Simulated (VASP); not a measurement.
# Settings for GaP: self-consistent run

GaP, Imm2 (no. 44), 2 atoms in the cell. PBEsol; PAW potentials Ga_d, P (PBE set). VASP 6.6.1. The cell is changed on purpose: last atom moved by 0.04 Å along z, cell strained by +1.0% along z.

Wanted: stress within 0.2 GPa.

What the run is for: stress.

POSCAR:
```
GaP
1.0
    0.0000000000      2.7252500000      2.7525025000
    2.7252500000      0.0000000000      2.7525025000
    2.7252500000      2.7252500000      0.0000000000
Ga P
1 1
Direct
    0.0000000000      0.0000000000      0.0000000000
    0.7573387800      0.7573387800      0.7426612200
```

The series start from Plane-wave cutoff (eV): 370; k-point mesh: 7 × 7 × 7; Precision mode (PREC): Accurate; Electronic threshold (eV): 1e-6; Bands in all (NBANDS): 19; Aspherical gradient terms in the spheres (LASPH): yes; Electronic algorithm: ALGO=Normal; Placing of the Fermi level (EFERMI): EFERMI=MIDGAP; Use of symmetry (ISYM): defaults. Each series keeps the choices made before it, and each single choice may use up half of a tolerance.

## Plane-wave cutoff (eV)

| Plane-wave cutoff (eV) | Stress, largest deviation (GPa) | SCF iterations |
|---|---|---|
| 230 | 9.50 | 12 |
| 280 | 0.69 | 12 |
| 330 | 0.07 | 12 |
| 370 | 0.20 | 12 |
| 430 | 0.12 | 12 |
| 500 | 0.01 | 12 |
| 600 (reference) | 0.00 | 12 |

Chosen: 500, the loosest value from which every tighter one stays within half of the tolerance.

## k-point mesh

| k-point mesh | Stress, largest deviation (GPa) | SCF iterations |
|---|---|---|
| 2 × 2 × 2 | 6.81 | 12 |
| 3 × 3 × 3 | 1.51 | 12 |
| 4 × 4 × 4 | 0.40 | 12 |
| 5 × 5 × 5 | 0.10 | 12 |
| 6 × 6 × 6 | 0.02 | 12 |
| 7 × 7 × 7 | 0.01 | 12 |
| 9 × 9 × 9 | 0.01 | 12 |
| 11 × 11 × 11 | 0.00 | 12 |
| 14 × 14 × 14 (reference) | 0.00 | 12 |

Chosen: 5 × 5 × 5.

## Precision mode (PREC)

| Precision mode (PREC) | Stress, largest deviation (GPa) | SCF iterations | Time (s) |
|---|---|---|---|
| Low | 0.04 | 12 | 4.2 |
| Normal | 0.00 | 12 | 4.7 |
| Accurate (reference) | 0.00 | 12 | 7.6 |

Chosen: Low.

## Electronic threshold (eV)

| Electronic threshold (eV) | Stress, largest deviation (GPa) | SCF iterations | Time (s) |
|---|---|---|---|
| 0.001 | 0.69 | 9 | 3.5 |
| 0.0001 | 0.38 | 10 | 4.1 |
| 1e-5 | 0.03 | 12 | 4.4 |
| 1e-6 | 0.04 | 12 | 4.2 |
| 1e-7 | 0.00 | 14 | 5.1 |
| 1e-8 (reference) | 0.00 | 14 | 5.1 |

Chosen: 1e-5.

## Bands in all (NBANDS)

| Bands in all (NBANDS) | Stress, largest deviation (GPa) | SCF iterations | Time (s) |
|---|---|---|---|
| 10 | 0.00 | 12 | 3.1 |
| 11 | 0.00 | 12 | 3.3 |
| 13 | 0.01 | 12 | 3.5 |
| 15 | 0.01 | 12 | 3.9 |
| 19 | 0.01 | 12 | 4.4 |
| 29 (reference) | 0.00 | 12 | 6.1 |

Chosen: 10.

## Aspherical gradient terms in the spheres (LASPH)

| Aspherical gradient terms in the spheres (LASPH) | Stress, largest deviation (GPa) | SCF iterations | Time (s) |
|---|---|---|---|
| no | 0.02 | 12 | 2.3 |
| yes (reference) | 0.00 | 12 | 3.1 |

Chosen: no.

## Electronic algorithm

| Electronic algorithm | Stress, largest deviation (GPa) | SCF iterations | Time (s) |
|---|---|---|---|
| ALGO=Normal | 0.00 | 12 | 2.3 |
| ALGO=Fast | 0.08 | 13 | 2.5 |
| ALGO=VeryFast | 0.03 | 25 | 3.7 |
| ALGO=All ISEARCH=1 | 0.03 | 15 | 2.5 |
| ALGO=All ISEARCH=0 | 0.03 | 15 | 2.5 |
| ALGO=Damped TIME=0.4 | 0.02 | 20 | 2.8 |
| ALGO=Damped TIME=0.1 | 0.02 | 36 | 4.1 |
| ALGO=Old Fast | 0.02 | 13 | 2.4 |

Chosen: ALGO=Normal; no other choice that stays within half of the tolerance saves 30 % of the time.

## Placing of the Fermi level (EFERMI)

| Placing of the Fermi level (EFERMI) | Stress, largest deviation (GPa) | SCF iterations | Time (s) |
|---|---|---|---|
| EFERMI=MIDGAP | 0.00 | 12 | 2.3 |
| EFERMI=LEGACY | 0.00 | 12 | 2.2 |

Chosen: EFERMI=MIDGAP.

## Use of symmetry (ISYM)

| Use of symmetry (ISYM) | Stress, largest deviation (GPa) | SCF iterations | Time (s) |
|---|---|---|---|
| defaults | 0.00 | 12 | 2.3 |
| ISYM=1 | 0.00 | 12 | 2.2 |
| ISYM=0 | 0.00 | 12 | 4.4 |
| ISYM=-1 | 0.00 | 12 | 8.3 |

Chosen: defaults.

## All choices together

| Input | Stress, largest deviation (GPa) |
|---|---|
| the program's defaults (naive) | 0.26 |
| chosen settings | 0.03 |
| reference settings throughout | 0.00 |

The tolerance is met.

Values of the reference run: Stress: -1.091, 1.1, 0, 1.1, -1.091, 0, 0, 0, -1.91 GPa.

## The input

INCAR:
```
SYSTEM = GaP
ALGO = Normal ; EDIFF = 1E-5
EFERMI = MIDGAP ; ENCUT = 500
GGA = PS ; GGA_COMPAT = .False.
ISIF = 2 ; ISMEAR = 0
LASPH = .False. ; LCHARG = .False.
LREAL = .False. ; LWAVE = .False.
NBANDS = 10 ; NELM = 120
PREC = Low ; SIGMA = 0.03
```

KPOINTS:
```
Automatic mesh
0
Gamma
  5 5 5
  0 0 0
```

Commands:
```
cat potpaw_PBE.64/Ga_d/POTCAR potpaw_PBE.64/P/POTCAR > POTCAR
mpirun -np 1 vasp_std > vasp.out
```

The chosen input took VASP 6.6.1 2.3 s on 1 core (Intel Xeon 6975P-C (Granite Rapids)), a shared host.

## An input that fails: tetrahedra on too few k points

VASP's message: IBZKPT: tetrahedron method fails for NKPT<4. NKPT = 1.

k mesh: 7 × 7 × 7 becomes 1 × 1 × 1.

Changes against the starting input:
```
- ISMEAR = 0
- NELM = 120
+ ISMEAR = -5
+ NELM = 54
```
